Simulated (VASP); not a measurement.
# LiPd (P-6m2) in VASP: single point with PBEsol

Aim: the single point of LiPd with PBEsol.

All numbers are computed with VASP 6.6.1; they aren't measurements. Logs are shortened: lines on timing, memory, paths and dates and some standing lists are left out, and cuts for length are marked.

## 1. The crystal as given

Symmetry: P-6m2, No. 187, hexagonal system. Conventional cell: a = 2.767 Å, b = 2.767 Å, c = 4.149 Å, α = 90.00°, β = 90.00°, γ = 120.00°. Around Li (site symmetry -6m2) lie 6 Pd at 2.62 Å and 6 Li at 2.77 Å. Pd (site symmetry -6m2) has 6 Li at 2.62 Å and 6 Pd at 2.77 Å as nearest neighbours.

## 2. Single point, PBEsol

The input, INCAR:

```
PREC = Accurate
ENCUT = 520
EDIFF = 1E-7
ISMEAR = 0
SIGMA = 0.1
LREAL = F
LASPH = T
NELM = 80
ALGO = Normal
ISIF = 2
LWAVE = F
LCHARG = F
GGA = PS
NBANDS = 14
```

The input, KPOINTS:

```
Automatic mesh
0
Gamma
  9 9 4
```

The input, POSCAR:

```
LiPd
1.0
    2.7669990074      0.0000000000      0.0000000000
   -1.3834995037      2.3962914327      0.0000000000
    0.0000000000      0.0000000000      4.1490000000
Li Pd
1 1
Direct
    0.6666666667      0.3333333333      0.0000000000
    0.0000000000      0.0000000000      0.5000000000
```

Potentials or basis: VASP PAW PBE potentials, release 64 (Li_sv, Pd).

Run with:

```sh
$ cat potpaw_PBE.64/Li_sv/POTCAR potpaw_PBE.64/Pd/POTCAR > POTCAR
$ mpirun -np 1 vasp_std > vasp.out
```

OUTCAR:

```text
PREC = Accurate
   ENCUT = 520
   EDIFF = 1E-7
   ISMEAR = 0
   LREAL = F
   LASPH = T
   NELM = 80
   ISIF = 2
   GGA = PS

 ion  position               nearest neighbor table
   1  0.667  0.333  0.000-   2 2.62   2 2.62   2 2.62   2 2.62   2 2.62   2 2.62
   2  0.000  0.000  0.500-   1 2.62   1 2.62   1 2.62   1 2.62   1 2.62   1 2.62

  LATTYP: Found a hexagonal cell.
 ALAT       =     2.7669990074
 C/A-ratio  =     1.4994584345

  Lattice vectors:

 A1 = (   2.7669990074,   0.0000000000,   0.0000000000)
 A2 = (  -1.3834995037,   2.3962914327,   0.0000000000)
 A3 = (   0.0000000000,   0.0000000000,   4.1490000000)

Analysis of symmetry for initial positions (statically):
=====================================================================
 Subroutine PRICEL returns:
 Original cell was already a primitive cell.

 Routine SETGRP: Setting up the symmetry group for a
 hexagonal supercell.

 Subroutine GETGRP returns: Found 12 space group operations
 (whereof 12 operations were pure point group operations)
 out of a pool of 24 trial point group operations.

The static configuration has the point symmetry D_3h.

Analysis of symmetry for dynamics (positions and initial velocities):
=====================================================================
 Subroutine PRICEL returns:
 Original cell was already a primitive cell.

 Routine SETGRP: Setting up the symmetry group for a
 hexagonal supercell.

 Subroutine GETGRP returns: Found 12 space group operations
 (whereof 12 operations were pure point group operations)
 out of a pool of 24 trial point group operations.

The dynamic configuration has the point symmetry D_3h.

 Subroutine INISYM returns: Found 12 space group operations
 (whereof 12 operations are pure point group operations),
 and found     1 'primitive' translations

----------------------------------------------------------------------------------------

                                     Primitive cell

  volume of cell :      27.5101

  direct lattice vectors                    reciprocal lattice vectors
     2.766999007  0.000000000  0.000000000     0.361402370  0.208655756  0.000000000
    -1.383499504  2.396291433  0.000000000     0.000000000  0.417311512  0.000000000
     0.000000000  0.000000000  4.149000000     0.000000000  0.000000000  0.241021933

  length of vectors
     2.766999007  2.766999007  4.149000000     0.417311512  0.417311512  0.241021933

  position of ions in fractional coordinates (direct lattice)
     0.666666667  0.333333333  0.000000000
     0.000000000  0.000000000  0.500000000

  ion indices of the primitive-cell ions
   primitive index   ion index
                 1           1
                 2           2

----------------------------------------------------------------------------------------

 KPOINTS: Automatic mesh

Automatic generation of k-mesh.
 Grid dimensions read from file:
 generate k-points for:    9    9    4

 Generating k-lattice:

  Cartesian coordinates                     Fractional coordinates (reciprocal lattice)
     0.040155819  0.023183973  0.000000000     0.111111111  0.000000000  0.000000000
     0.000000000  0.046367946  0.000000000     0.000000000  0.111111111  0.000000000
     0.000000000  0.000000000  0.060255483     0.000000000  0.000000000  0.250000000

  Length of vectors
     0.046367946  0.046367946  0.060255483

  Shift w.r.t. Gamma in fractional coordinates (k-lattice)
     0.000000000  0.000000000  0.000000000

 Subroutine IBZKPT returns following result:
 ===========================================

 Found     36 irreducible k-points:

 Following reciprocal coordinates:
            Coordinates               Weight
  0.000000  0.000000  0.000000      1.000000
  0.111111  0.000000  0.000000      6.000000
  0.222222  0.000000  0.000000      6.000000
  0.333333  0.000000  0.000000      6.000000
  0.444444  0.000000  0.000000      6.000000
  0.111111  0.111111  0.000000      6.000000
[... 16 lines left out ...]
  0.333333  0.222222  0.250000     24.000000
  0.333333  0.333333  0.250000      4.000000
 [... further k-points ...]
   k-points           NKPTS =     36   k-points in BZ     NKDIM =     36   number of bands    NBANDS=     14
   number of dos      NEDOS =    301   number of ions     NIONS =      2
   total plane-waves  NPLWV =  18432
   dimension x,y,z NGX =    24 NGY =   24 NGZ =   32
   dimension x,y,z NGXF=    48 NGYF=   48 NGZF=   64
   ions per type =               1   1
   NGX,Y,Z   is equivalent  to a cutoff of  14.42, 14.42, 12.82 a.u.
   NGXF,Y,Z  is equivalent  to a cutoff of  28.84, 28.84, 25.64 a.u.
 SYSTEM =  unknown system
   PREC   = accura    normal or accurate (medium, high low for compatibility)
   ISTART =      0    job   : 0-new  1-cont  2-samecut
   ICHARG =      2    charge: 1-file 2-atom 10-const
   ISPIN  =      1    spin polarized calculation?
   LNONCOLLINEAR =      F non collinear calculations
   LSORBIT =      F    spin-orbit coupling
   LASPH  =      T    aspherical Exc in radial PAW
   ENCUT  =  520.0 eV  38.22 Ry    6.18 a.u.   5.14  5.14  7.71*2*pi/ulx,y,z
   NELM   =     80;   NELMIN=  2; NELMDL= -5     # of ELM steps
   EDIFF  = 0.1E-06   stopping-criterion for ELM
   LREAL  =      F    real-space projection
   EDIFFG = 0.1E-05   stopping-criterion for IOM
   NSW    =      0    number of steps for IOM
   IBRION =     -1    ionic relax: 0-MD 1-quasi-New 2-CG
   NFREE  =      0    steps in history (QN), initial steepest desc. (CG)
   ISIF   =      2    stress and relaxation
   ISYM   =      2    0-nonsym 1-usesym 2-fastsym
   POTIM  = 0.5000    time-step for ionic-motion
   TEBEG  =    0.0;   TEEND  =   0.0 temperature during run
   PSTRESS=    0.0 pullay stress
   NELECT =      13.0000    total number of electrons
   NUPDOWN=      -1.0000    fix difference up-down
   EMIN   =  10.00;   EMAX   =-10.00  energy-range for DOS
   EFERMI =   0.00;   METHOD = LEGACY
   ISMEAR =     0;   SIGMA  =   0.10  broadening in eV -4-tet -1-fermi 0-gaus
   EFERMI_NEDOS =   21; number of points for ismear=-14 and -15
   IALGO  =     38    algorithm
   IMIX   =      4    mixing-type and parameters
     AMIX     =   0.40;   BMIX     =  1.00
     AMIX_MAG =   1.60;   BMIX_MAG =  1.00
  volume/ion in A,a.u.               =      13.76        92.82
  Fermi-wavevector in a.u.,A,eV,Ry     =   1.275142  2.409669 22.122902  1.625987
  Thomas-Fermi vector in A             =   2.407871
   LORBIT       =      0    0 simple, 1 ext, 2 COOP (PROOUT), +10 PAW based schemes
   GGA     = PS    functional components
   LHFCALC =     F    Hartree Fock is set to
   AEXX    =    0.0000 exact exchange contribution
   IVDW    =     0    specifies the selected vdW correction
   LEPSILON=     F    determine dielectric tensor
   LRPA    =     F    only Hartree local field effects (RPA)
 non-spin polarized calculation
 Gauss-broadening in eV      SIGMA  =   0.10
  energy-cutoff  :      520.00
  volume of cell :       27.51
 maximum number of plane-waves:       760
 NGX is ok and might be reduce to    24
   NGX = 11   NGY = 11   NGZ = 15

 number of electron      13.0000003 magnetization

 Free energy of the ion-electron system (eV)
  ---------------------------------------------------
  ext. energy  EPLUGINS =         0.00000000
  ---------------------------------------------------
  free energy    TOTEN  =        -8.74659295 eV

  energy without entropy =       -8.74334175  energy(sigma->0) =       -8.74496735

 E-fermi :   6.0788     XC(G=0): -10.9846

 val. band max:        5.9979536384   @ k =   0.4444   0.0000   0.5000
 cond. band min:       6.1062400319   @ k =   0.2222   0.0000   0.5000
 fundamental gap:      0.1082863935
 Fermi energy:         6.0788062646

 k-point     1 :       0.0000    0.0000    0.0000
  band No.  band energies     occupation
      1     -38.8550      2.00000
      2       0.0986      2.00000
      3       2.1831      2.00000
      4       3.5163      2.00000
      5       3.5163      2.00000
      6       5.0262      2.00000
      7       5.0262      2.00000
      8       7.2445      0.00000
      9      13.6932      0.00000
     10      22.5178      0.00000
     11      22.5178      0.00000
     12      23.4576      0.00000
     13      26.1587      0.00000
     14      26.1587      0.00000

 k-point     2 :       0.1111    0.0000    0.0000
  band No.  band energies     occupation
      1     -38.8502      2.00000
      2       0.4650      2.00000
      3       2.3083      2.00000
      4       3.3560      2.00000
      5       3.7659      2.00000
      6       4.3765      2.00000
      7       4.9674      2.00000
      8       8.1603      0.00000
      9      13.6632      0.00000
     10      20.5263      0.00000
     11      21.2185      0.00000
     12      23.6993      0.00000
     13      26.3048      0.00000
     14      26.6523      0.00000

 k-point     3 :       0.2222    0.0000    0.0000
  band No.  band energies     occupation
      1     -38.8378      2.00000
      2       1.3278      2.00000
      3       2.5364      2.00000
      4       3.3187      2.00000
      5       3.4453      2.00000
      6       4.4461      2.00000
      7       4.8214      2.00000
      8       9.8826      0.00000
      9      13.4580      0.00000
     10      17.4327      0.00000
     11      19.3962      0.00000
     12      23.4289      0.00000
     13      23.8713      0.00000
     14      26.4919      0.00000

 k-point     4 :       0.3333    0.0000    0.0000
  band No.  band energies     occupation
      1     -38.8240      2.00000
      2       1.6427      2.00000
      3       2.7523      2.00000
      4       2.8183      2.00000
      5       4.4971      2.00000
      6       4.6603      2.00000
      7       5.3293      2.00000
      8      11.8422      0.00000
      9      12.2880      0.00000
     10      15.7427      0.00000
     11      17.9541      0.00000
     12      20.5949      0.00000
     13      22.3349      0.00000
     14      25.4573      0.00000

 k-point     5 :       0.4444    0.0000    0.0000
  band No.  band energies     occupation
      1     -38.8148      2.00000
      2       1.4626      2.00000
      3       2.3922      2.00000
      4       3.1849      2.00000
      5       4.5577      2.00000
      6       5.9953      1.76252
      7       6.3634      0.00006
      8      10.2048      0.00000
      9      13.6277      0.00000
     10      15.7858      0.00000
     11      17.1169      0.00000
[... 276 lines left out ...]
 k-point    22 :       0.2222    0.2222    0.2500
  band No.  band energies     occupation
      1     -38.8178      2.00000
      2       2.5157      2.00000
      3       2.6899      2.00000
      4       3.2914      2.00000
      5       3.6154      2.00000
      6       4.1197      2.00000
      7       6.9229      0.00000
      8       9.7812      0.00000
      9      13.4195      0.00000
     10      15.8937      0.00000
     11      17.8359      0.00000
     12      19.4049      0.00000
     13      20.9072      0.00000
     14      25.2300      0.00000

 k-point    23 :       0.3333    0.2222    0.2500
  band No.  band energies     occupation
      1     -38.8109      2.00000
      2       2.4409      2.00000
      3       2.6586      2.00000
      4       3.6425      2.00000
      5       3.8566      2.00000
      6       4.0388      2.00000
      7       8.4437      0.00000
      8      10.3947      0.00000
      9      12.3778      0.00000
     10      14.5130      0.00000
     11      16.7598      0.00000
     12      18.2713      0.00000
     13      21.6098      0.00000
     14      23.5989      0.00000

 k-point    24 :       0.3333    0.3333    0.2500
  band No.  band energies     occupation
      1     -38.8084      2.00000
      2       2.9584      2.00000
      3       3.0958      2.00000
      4       3.2523      2.00000
      5       3.3858      2.00000
      6       3.9248      2.00000
      7       9.5767      0.00000
      8      10.1024      0.00000
      9      12.3093      0.00000
     10      14.7360      0.00000
     11      15.4070      0.00000
     12      17.5631      0.00000
     13      22.9144      0.00000
     14      23.1346      0.00000

 [... further k-points ...]

------------------------ aborting loop because EDIFF is reached ----------------------------------------

  FORCE on cell =-STRESS in cart. coord.  units (eV):
  Direction    XX          YY          ZZ          XY          YZ          ZX
  --------------------------------------------------------------------------------------
  -------------------------------------------------------------------------------------
  Total       -0.4624832     -0.4624832     -0.0557314      0.0000000     -0.0000000      0.0000000
  in kB      -26.9348461    -26.9348461     -3.2457740      0.0000000     -0.0000000      0.0000000
  external PRESSURE =     -19.0384887 kB  Pullay stress =       0.0000000 kB

 VOLUME and BASIS-vectors are now :
 -----------------------------------------------------------------------------
  energy-cutoff  :      520.00
  volume of cell :       27.51
      direct lattice vectors                 reciprocal lattice vectors
     2.766999007  0.000000000  0.000000000     0.361402370  0.208655756  0.000000000
    -1.383499504  2.396291433  0.000000000     0.000000000  0.417311512  0.000000000
     0.000000000  0.000000000  4.149000000     0.000000000  0.000000000  0.241021933

 POSITION                                       TOTAL-FORCE (eV/Angst)
 -----------------------------------------------------------------------------------
      1.38350      0.79876      0.00000         0.000000     -0.000000      0.000000
      0.00000      0.00000      2.07450        -0.000000      0.000000      0.000000
 -----------------------------------------------------------------------------------
    total drift:                               -0.000000      0.000000      0.000000

  FREE ENERGIE OF THE ION-ELECTRON SYSTEM (eV)
  ---------------------------------------------------
  free  energy   TOTEN  =        -8.7465929490 eV

  energy  without entropy=       -8.7433417508  energy(sigma->0) =       -8.74496735
```

Run time: 11 s. Hardware: 1 thread of Intel Xeon Platinum 8488C (Sapphire Rapids), shared host; peak memory 0.15 GiB.

Results:

```yaml
Free_energy: -8.7466 eV
Band_gap_on_the_k_mesh: none (metal or under the smearing width)
```

Caveat: the k mesh is coarse (spacing up to 0.38 Å⁻¹), so the values aren't converged; the cutoff is under 1.25 times the usual one of these potentials, so pressure, stress and relaxed cells hold a basis-set (Pulay) error; the PAW data sets were made with another functional, which shifts forces and pressure a little.
